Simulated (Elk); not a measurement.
# MoS2 in Elk: reference runs

How does MoS2 come out in PBEsol? The cell is run as given.

Everything below comes from runs of Elk 11.2.3 (patched build). Logs are shortened: lines on timing, memory, paths and dates and some standing lists are left out, and cuts for length are marked.

### Step 1. The slab as given

The cell holds a slab with vacuum, 3 atoms: a = 3.184 Å, b = 3.184 Å, c = 17.335 Å, α = 90.00°, β = 90.00°, γ = 120.00°.

### Step 2. Single point, PBEsol

File elk.in:

```
tasks
  0
  33
  43
  53

xctype
  22

rgkmax
  10.0

gmaxvr
  20.0

lmaxapw
  10

lmaxo
  10

nrmtscf
  1.5

nxlo
  2

lorbcnd
  .true.

nempty
  8

epspot
  1e-06

epsengy
  1e-05

maxscl
  120

stype
  3

swidth
  0.001837466

tforce
  .true.

plot3d
  0 0 0
  1 0 0
  0 1 0
  0 0 1
  12 12 62

tshift
  .false.

sppath
  './'

avec
  6.01712624164 0.00000000000 0.00000000000
  -3.00856312082 5.21098418296 0.00000000000
  0.00000000000 0.00000000000 32.75764638545

atoms
  2
  'Mo.in'
  1
  0.0000000000 0.0000000000 0.0000000000   0.000 0.000 0.000
  'S.in'
  2
  0.3333333333 0.6666666667 0.9105070200   0.000 0.000 0.000
  0.3333333333 0.6666666667 0.0894929800   0.000 0.000 0.000

ngridk
  10 10 2
```

File Mo.in:

```
 'Mo'                                       : spsymb
 'molybdenum'                               : spname
  -42.0000                                  : spzn
   174887.9214                              : spmass
  0.308607E-06    2.3000    48.6428    600    : rminsp, rmt, rmaxsp, nrmt
  15                                        : nstsp
   1   0   1   2.00000  T                   : nsp, lsp, ksp, occsp, spcore
   2   0   1   2.00000  T
   2   1   1   2.00000  T
   2   1   2   4.00000  T
   3   0   1   2.00000  T
   3   1   1   2.00000  T
   3   1   2   4.00000  T
   3   2   2   4.00000  T
   3   2   3   6.00000  T
   4   0   1   2.00000  F
   4   1   1   2.00000  F
   4   1   2   4.00000  F
   4   2   2   3.00000  F
   4   2   3   2.00000  F
   5   0   1   1.00000  F
   1                                        : apword
    0.1500   0  F                           : apwe0, apwdm, apwve
   0                                        : nlx
   6                                        : nlorb
   0   2                                    : lorbl, lorbord
    0.1500   0  F                           : lorbe0, lorbdm, lorbve
    0.1500   1  F
   1   2                                    : lorbl, lorbord
    0.1500   0  F                           : lorbe0, lorbdm, lorbve
    0.1500   1  F
   2   2                                    : lorbl, lorbord
    0.1500   0  F                           : lorbe0, lorbdm, lorbve
    0.1500   1  F
   0   2                                    : lorbl, lorbord
    0.1500   0  F                           : lorbe0, lorbdm, lorbve
   -2.3643   0  T
   1   2                                    : lorbl, lorbord
    0.1500   0  F                           : lorbe0, lorbdm, lorbve
   -1.3863   0  T
   2   2                                    : lorbl, lorbord
    0.1500   0  F                           : lorbe0, lorbdm, lorbve
   -0.1404   0  T
```

File S.in:

```
 'S'                                        : spsymb
 'sulphur'                                  : spname
  -16.0000                                  : spzn
   58450.91931                              : spmass
  0.500000E-06    1.9500    35.5775    400    : rminsp, rmt, rmaxsp, nrmt
   7                                        : nstsp
   1   0   1   2.00000  T                   : nsp, lsp, ksp, occsp, spcore
   2   0   1   2.00000  T
   2   1   1   2.00000  T
   2   1   2   4.00000  T
   3   0   1   2.00000  F
   3   1   1   2.00000  F
   3   1   2   2.00000  F
   1                                        : apword
    0.1500   0  F                           : apwe0, apwdm, apwve
   0                                        : nlx
  4    : nlorb
   0   2                                    : lorbl, lorbord
    0.1500   0  F                           : lorbe0, lorbdm, lorbve
    0.1500   1  F
   1   2                                    : lorbl, lorbord
    0.1500   0  F                           : lorbe0, lorbdm, lorbve
    0.1500   1  F
   0   2                                    : lorbl, lorbord
    0.1500   0  F                           : lorbe0, lorbdm, lorbve
   -0.6346   0  T
   2   2
    0.3000   0  F
    0.3000   1  F
```

Potentials or basis: APW+lo converged.

On the command line:

```
$ OMP_NUM_THREADS=8 elk
```

INFO.OUT:

```text
┌─────────────────────────┐
│ Elk code version 11.2.3 │
└─────────────────────────┘

All units are atomic (Hartree, Bohr, etc.)

┌─────────────────────────────────────────────────┐
│ Ground-state run starting from atomic densities │
└─────────────────────────────────────────────────┘

Lattice vectors :
   6.017126242       0.000000000       0.000000000
  -3.008563121       5.210984183       0.000000000
   0.000000000       0.000000000       32.75764639

Reciprocal lattice vectors :
   1.044216966      0.6028789463      -0.000000000
   0.000000000       1.205757893       0.000000000
   0.000000000      -0.000000000      0.1918082036

Unit cell volume      :    1027.120905
Brillouin zone volume :   0.2415005012

Muffin-tin inner radius fraction :   0.1000000000E-01

Nuclei treated as point charges

Species : 1 (Mo)
 parameters loaded from : Mo.in
 name : molybdenum
 nuclear charge    :   -42.00000000
 electronic charge :    42.00000000
 atomic mass :    174887.9214
 muffin-tin radius :    2.300000000
 number of radial points in muffin-tin :    897
 inner part over the whole radius :   0.9863570542E-02
 number on inner part of muffin-tin    :    642
 approximate nuclear radius :   0.8334154960E-04
 number of mesh points to nuclear radius :    332
 atomic positions (lattice), magnetic fields (Cartesian) :
  1 :   0.00000000  0.00000000  0.00000000    0.00000000  0.00000000  0.00000000

Species : 2 (S)
 parameters loaded from : S.in
 name : sulphur
 nuclear charge    :   -16.00000000
 electronic charge :    16.00000000
 atomic mass :    58450.91931
 muffin-tin radius :    1.950000000
 number of radial points in muffin-tin :    597
 inner part over the whole radius :   0.9778921486E-02
 number on inner part of muffin-tin    :    420
 approximate nuclear radius :   0.6195814986E-04
 number of mesh points to nuclear radius :    201
 atomic positions (lattice), magnetic fields (Cartesian) :
  1 :   0.33333333  0.66666667  0.91050702    0.00000000  0.00000000  0.00000000
  2 :   0.33333333  0.66666667  0.08949298    0.00000000  0.00000000  0.00000000

Total number of atoms per unit cell :    3
Total muffin-tin volume :    113.0837220
 ratio of muffin-tin to unit cell volume :   0.1100977707

Spin treatment :
 spin-unpolarised

Number of Bravais lattice symmetries :   24
Number of crystal symmetries         :   12
Crystal has no inversion symmetry
Complex Hermitian eigensolver will be used

k-point grid :     10    10     2
k-point offset :    0.000000000       0.000000000       0.000000000
k-point set is reduced with full crystal symmetry group
Total number of k-points :       44

Muffin-tin radius times maximum |G+k| :    10.00000000
 using average radius
Maximum |G+k| for APW functions       :    4.838709677
Maximum (1/2)|G+k|²                   :    11.70655567
Maximum |G| for potential and density :    20.00000000
Constant for pseudocharge density :   12
 order of it for each species :   19  19
 order of it for pair densities of each species (exact exchange by exxq0 0: 23) :   19  17
Radial integration step length :    1

G-vector grid sizes :     40    40   210
Number of G-vectors :   138671

Maximum angular momentum used for
 APW functions            :   10
 outer part of muffin-tin :   10
 inner part of muffin-tin :    2

Total nuclear charge    :   -74.00000000
Total core charge       :    48.00000000
Total valence charge    :    26.00000000
Total excess charge     :    0.000000000
Total electronic charge :    74.00000000

Effective Wigner radius, rₛ :    1.490849303

Number of empty states         :     24
Total number of valence states :     38
Total number of core states    :     48

Conduction state local-orbitals added automatically
Third-order local-orbitals added for an l without core states : F
Total number of local-orbitals :    449

Exchange-correlation functional :     22     0     0
 PBEsol, Phys. Rev. Lett. 100, 136406 (2008)
 gradient requirement :    1
 generalised gradient approximation (GGA)

Smearing type :    3
[... 16 lines left out ...]

Energies :
 Fermi                       :    -0.62469879866353E-01
 sum of occupied eigenvalues :     -2878.4657677867
 electron kinetic            :      4991.9748709457
 core electron kinetic       :      4872.9816705999
 Coulomb                     :     -9665.3137111456
 Coulomb potential           :     -7658.3808534300
 nuclear-nuclear             :      1214.8402772152
 electron-nuclear            :     -14105.303425879
 Madelung                    :     -5836.1232844306
 xc potential                :     -212.05978530244
 exchange                    :     -167.51675533436
 correlation                 :     -3.9556768315410
 electron entropic           :    -0.42149122511863E-10
 total energy                :     -4844.8112723658

Density of states at Fermi energy :   0.5979738871E-06
 (states/Hartree/unit cell)

Estimated indirect band gap :   0.7039594248E-01
 from k-point 23 to k-point 17
Estimated direct band gap   :   0.7900025984E-01
 at k-point 22

Charges :
 core                        :    48.00000000
 valence                     :    26.00000000
 interstitial                :    7.099557340
 muffin-tins (core leakage)
  species : 1 (Mo)
   atom 1                    :    38.88232354     (  0.2543108199E-05)
  species : 2 (S)
   atom 1                    :    14.00905956     (  0.3755799483E-03)
   atom 2                    :    14.00905956     (  0.3755799483E-03)
 total in muffin-tins        :    66.90044266
 total calculated charge     :    73.99924342
 total charge                :    74.00000000
 error                       :   0.7565834100E-03

┌─────────────────┐
│ Loop number : 2 │
└─────────────────┘

Energies :
 Fermi                       :    -0.63142213462069E-01
 sum of occupied eigenvalues :     -2878.5759745862
 electron kinetic            :      4991.8400345725
 core electron kinetic       :      4872.8190390671
 Coulomb                     :     -9665.4552625424
 Coulomb potential           :     -7657.7653764194
 nuclear-nuclear             :      1214.8402772152
 electron-nuclear            :     -14106.202954622
 Madelung                    :     -5836.5725743327
 xc potential                :     -212.65063273935
 exchange                    :     -167.52474505299
 correlation                 :     -3.9560508285145
 electron entropic           :    -0.42226365300355E-10
 total energy                :     -4845.0960238514

Density of states at Fermi energy :   0.5995687283E-06
 (states/Hartree/unit cell)

Estimated indirect band gap :   0.7043881703E-01
 from k-point 23 to k-point 17
Estimated direct band gap   :   0.7867739008E-01
 at k-point 22

Charges :
 core                        :    48.00000000
 valence                     :    26.00000000
 interstitial                :    7.093744377
 muffin-tins (core leakage)
  species : 1 (Mo)
   atom 1                    :    38.90915018     (  0.2533814744E-05)
  species : 2 (S)
   atom 1                    :    13.99855272     (  0.3757601803E-03)
   atom 2                    :    13.99855272     (  0.3757601803E-03)
 total in muffin-tins        :    66.90625562
 total calculated charge     :    73.99924302
 total charge                :    74.00000000
 error                       :   0.7569782943E-03

RMS change in Kohn-Sham potential (target) :   0.2628960267     (  0.1000000000E-05)
Absolute change in total energy (target)   :   0.2847514856     (  0.1000000000E-04)

[... 13 loops left out; their totals and residuals stand in TOTENERGY.OUT and RMSDVS.OUT ...]

┌──────────────────┐
│ Loop number : 16 │
└──────────────────┘

Energies :
 Fermi                       :    -0.73707839104704E-02
 sum of occupied eigenvalues :     -2875.5552984258
 electron kinetic            :      4996.2249175416
 core electron kinetic       :      4872.9284580060
 Coulomb                     :     -9669.1729785576
 Coulomb potential           :     -7646.5809881663
 nuclear-nuclear             :      1214.8402772152
 electron-nuclear            :     -14124.794789690
 Madelung                    :     -5845.8824844744
 xc potential                :     -225.19922780115
 exchange                    :     -167.76750916969
 correlation                 :     -3.9623838071184
 electron entropic           :    -0.15619262737698E-09
 total energy                :     -4844.6779539929

Density of states at Fermi energy :   0.2444815935E-05
 (states/Hartree/unit cell)

Estimated indirect band gap :   0.6360188949E-01
 from k-point 23 to k-point 22
Estimated direct band gap   :   0.7084136487E-01
 at k-point 22

Charges :
 core                        :    48.00000000
 valence                     :    26.00000000
 interstitial                :    6.907391289
 muffin-tins (core leakage)
  species : 1 (Mo)
   atom 1                    :    39.60821740     (  0.2302673565E-05)
  species : 2 (S)
   atom 1                    :    13.74219566     (  0.3726161064E-03)
   atom 2                    :    13.74219566     (  0.3726161064E-03)
 total in muffin-tins        :    67.09260871
 total calculated charge     :    73.99924778
 total charge                :    74.00000000
 error                       :   0.7522165697E-03

RMS change in Kohn-Sham potential (target) :   0.1114819519E-06 (  0.1000000000E-05)
Absolute change in total energy (target)   :   0.4192789675E-05 (  0.1000000000E-04)

Convergence targets achieved

┌──────────────────┐
│ Loop number : 17 │
└──────────────────┘

Energies :
 Fermi                       :    -0.73707712213821E-02
 sum of occupied eigenvalues :     -2875.5552989689
 electron kinetic            :      4996.2249176167
 core electron kinetic       :      4872.9284568523
 Coulomb                     :     -9669.1729808129
 Coulomb potential           :     -7646.5809790184
 nuclear-nuclear             :      1214.8402772152
 electron-nuclear            :     -14124.794803293
 Madelung                    :     -5845.8824913037
 xc potential                :     -225.19923756720
 exchange                    :     -167.76750928262
 correlation                 :     -3.9623838128758
 electron entropic           :    -0.15619311603532E-09
 total energy                :     -4844.6779562918

Density of states at Fermi energy :   0.2444824080E-05
 (states/Hartree/unit cell)

Estimated indirect band gap :   0.6360187668E-01
 from k-point 23 to k-point 22
Estimated direct band gap   :   0.7084135947E-01
 at k-point 22

Charges :
 core                        :    48.00000000
 valence                     :    26.00000000
 interstitial                :    6.907391210
 muffin-tins (core leakage)
  species : 1 (Mo)
   atom 1                    :    39.60821773     (  0.2302674599E-05)
  species : 2 (S)
   atom 1                    :    13.74219553     (  0.3726161052E-03)
   atom 2                    :    13.74219553     (  0.3726161052E-03)
 total in muffin-tins        :    67.09260879
 total calculated charge     :    73.99924778
 total charge                :    74.00000000
 error                       :   0.7522165719E-03

┌──────────────────────────────┐
│ Self-consistent loop stopped │
└──────────────────────────────┘

Warning : core states of species 2 leak from the muffin-tin :   0.3726161052E-03

Wrote STATE.OUT

Warning : forces can be off the total's slope at a low rgkmax or by a GGA

Forces :
 species :    1 (Mo)
  atom :    1
   Hellmann-Feynman          :    -0.00000000    0.00000000    0.00000000
   IBS                       :     0.00000000   -0.00000000    0.00000000
   total force               :    -0.00000000    0.00000000    0.00000000
   total magnitude           :     0.00000000
 species :    2 (S)
  atom :    1
   Hellmann-Feynman          :     0.00000000    0.00000000   -0.54682205
   IBS                       :     0.00000000   -0.00000000    0.54951740
   total force               :     0.00000000   -0.00000000    0.00269535
   total magnitude           :     0.00269535
  atom :    2
   Hellmann-Feynman          :    -0.00000000    0.00000000    0.54682205
   IBS                       :     0.00000000   -0.00000000   -0.54951740
   total force               :     0.00000000   -0.00000000   -0.00269535
   total magnitude           :     0.00269535
```

It took 42 min on 8 threads of AMD EPYC 7R43 (Zen 3), shared host; peak memory 2.7 GiB.

What came out:

```yaml
Free_energy: -131830.4031 eV
Largest_force: 0.139 eV/Å
Band_gap_on_the_k_mesh: 1.73 eV, indirect (least direct gap 1.93 eV)
```

Forces in eV/Å, atoms in the order of the input:
```
Mo   0.000  0.000  0.000
S    0.000  0.000  0.139
S    0.000  0.000 -0.139
```

Caveat: forces at this basis size can be off by some per cent; some core charge leaks from the spheres.
